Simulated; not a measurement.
**AlGaAs₂: stationary points along a deformation path**

Method: DFT r2SCAN, scalar-relativistic, plane waves, PAW. Settings: plane waves to 500 eV, k-mesh 12×12×12 (Γ-centred), Gaussian smearing 0.05 eV. No spin polarisation. Energies are free energies at this smearing, counted from the undisturbed cell; pressure is positive in compression.

Zero of the scan (relaxed at this level; it needn't be the usual structure):

```
Al Ga As
1.0
     2.00591    1.15811    6.55025
    -2.00591    1.15811    6.55025
     0.00000   -2.31622    6.55025
Al Ga As
1 1 2
Direct
  0.99970 0.99970 0.99970
  0.50021 0.50021 0.50021
  0.12486 0.12486 0.12486
  0.62523 0.62523 0.62523
```

At fixed volume and fractional coordinates, lengths along (0.000, 0.000, 1.000) are scaled against those across it; ρ is that ratio over its starting value. V = 22.825 Å³/atom. Δσ is the stress along the axis less the mean stress across it (compression positive).

| ρ | ΔE (meV/atom) | Δσ (GPa) | space group |
| --- | --- | --- | --- |
| 0.850 | 228.0 | 31.65 | R3m |
| 0.920 | 56.0 | 14.66 | R3m |
| 1.000 | 0.0 | 0.00 | R3m |
| 1.100 | 62.7 | -13.29 | R3m |
| 1.200 | 213.3 | -22.75 | R3m |

**Question.** How does the stress give the slope of the energy, and where is the energy stationary?

**Answer.** Along the path d ln(length) is 2/3 d ln ρ on the axis and −1/3 d ln ρ across it, so dE/d ln ρ = −(2/3) V Δσ: the energy falls with ρ where Δσ is positive. Δσ vanishes or changes sign at ρ = 1.000 (R3m), a minimum at 0.0 meV/atom. Pairs of stationary points between two samples would go unseen, and could change a minimum read from distant neighbours into a maximum.

**Question.** Integrate that slope from ρ = 1 to 1.200 by the trapezoid rule.

**Answer.** With V/N in Å³ and 1 eV/Å³ = 160.2 GPa the slopes at ρ = 1.000, 1.100, 1.200 are 0, 1263, 2161 meV/atom per unit of ln ρ. The steps add 60.2 + 148.9 = 209.1 meV/atom, against 213.3 from the energies; the trapezoid rule misses the curvature of the slope within each step.

Forces appear on the atoms along this scan, and letting them relax would lower the energy and soften the response.

Cost: 5 runs of about 7 core-minutes in all, on Intel Xeon Processor @ 2.70GHz (shared hosts).